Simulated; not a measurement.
Crystal: SrGeO3.

```
Sr Ge O
1.0
     3.85681    0.00000    0.00000
     0.00000    3.85681    0.00000
     0.00000    0.00000    3.85681
Sr Ge O
1 1 3
Direct
  0.00000 0.00000 0.00000
  0.50000 0.50000 0.50000
  0.00000 0.50000 0.50000
  0.50000 0.00000 0.50000
  0.50000 0.50000 0.00000
```

The cell comes from a database or a generator and needn't be the stable form of this composition.

```yaml
Program: an electronic-structure code
Task: relaxation of cell and atoms
Functional: PBEsol
Potentials_or_basis: built-in PAW
Cutoff: "420 eV (not typed: the program's choice for these potentials)"
k_mesh: 7 × 7 × 7
Occupations: fermi-dirac, width 0.05 eV
Spin: no spin polarisation
```

At the start: volume 11.47 Å³/atom.

Task: How do energy, volume and symmetry change on relaxing?

Result: It ends after 7 steps and the volume is 11.01 Å³/atom (-4.1 %); space group Pm-3m (No. 221, to 0.05 Å).

The path:
```
step  energy change (eV)  largest force (eV/Å)  volume (Å³)
   1              0.0000                0.0000        57.37
   2             -0.0518                0.0000        55.71
   3             -0.0581                0.0000        55.08
   4             -0.0580                0.0000        55.11
   5             -0.0499                0.0000        55.11
   6             -0.0504                0.0000        55.03
   7             -0.0502                0.0000        55.03
```

Final structure:
```
Sr Ge O
1.0
     3.80371    0.00000    0.00000
     0.00000    3.80371    0.00000
     0.00000    0.00000    3.80371
Sr Ge O
1 1 3
Direct
  0.00000 0.00000 0.00000
  0.50000 0.50000 0.50000
  0.00000 0.50000 0.50000
  0.50000 0.00000 0.50000
  0.50000 0.50000 0.00000
```

Caveat: the plane-wave basis is chosen anew once the cell has moved, so the energies of steps on either side of that aren't comparable; the pressure holds a Pulay correction of +0.7 GPa for the finite cutoff; the PAW data sets come from PBE, with cores solved anew for the run's functional, which leaves a small shift of forces and pressure.

Timing: the PBEsol cell relaxation behind this (5 atoms in its input) took 17 s on 2 threads of Intel Xeon at 2.5 GHz (Skylake/Cascade Lake), with a peak memory of 0.38 GiB. Command: `dft run input.yaml --threads 2 --pin off --max-ram 5632MiB --backend cpu --events-out ev --progress --plain --runs-dir out`. The host was shared, and the program was a development build.
